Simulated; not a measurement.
# Pb: single point with r2SCAN+D3(BJ)

Pb:

```
CELL_PARAMETERS angstrom
0.05101 3.39158 3.44302
3.43545 -0.01876 3.51279
3.42560 3.45149 -0.00891
ATOMIC_POSITIONS crystal
Pb 0.25000 0.25000 0.25000
Pb 0.00000 0.00000 0.00000
```

The cell isn't the ideal one: cell strained at random at fixed volume.

| Quantity | Value |
| --- | --- |
| Program | unnamed code |
| Task | single point |
| Functional | r2SCAN |
| Dispersion | D3(BJ) |
| Potentials or basis | all-electron LAPW, scalar-relativistic |
| Cutoff | 241 eV (chosen from the basis error) |
| Basis error allowed | 0.001 eV/atom |
| k mesh | 7 × 7 × 7 |
| Occupations | methfessel-paxton, width 0.2 eV |
| Spin | no spin polarisation |

The pressure is 0.6 GPa and the largest force is 0.238 eV/Å. The band gap on the k mesh is none (metal or under the smearing width).

Forces in eV/Å, atoms in the order of the input:
```
Pb   0.169 -0.135 -0.099
Pb  -0.169  0.135  0.099
```

Stress tensor (GPa, compression positive):
```
 0.66 -0.48 -0.67
-0.48  0.59  0.86
-0.67  0.86  0.50
```

Levels at points of the mesh, in eV from the Fermi level:
```
           k point  band 34  band 35  band 36  band 37  band 38  band 39
(0.00, 0.00, 0.00)    -3.83     0.33     0.43     0.48     2.47     2.48
```

Run time: 98 s on 1 thread of Intel(R) Xeon(R) Processor @ 2.70GHz (shared host), peak memory 0.94 GiB.

Caveat: pairwise dispersion overbinds metals, which lowers pressure and volume; the dispersion damping was fitted for another functional or another form of the correction. The run has no spin-orbit coupling, so splittings on Pb are missing.
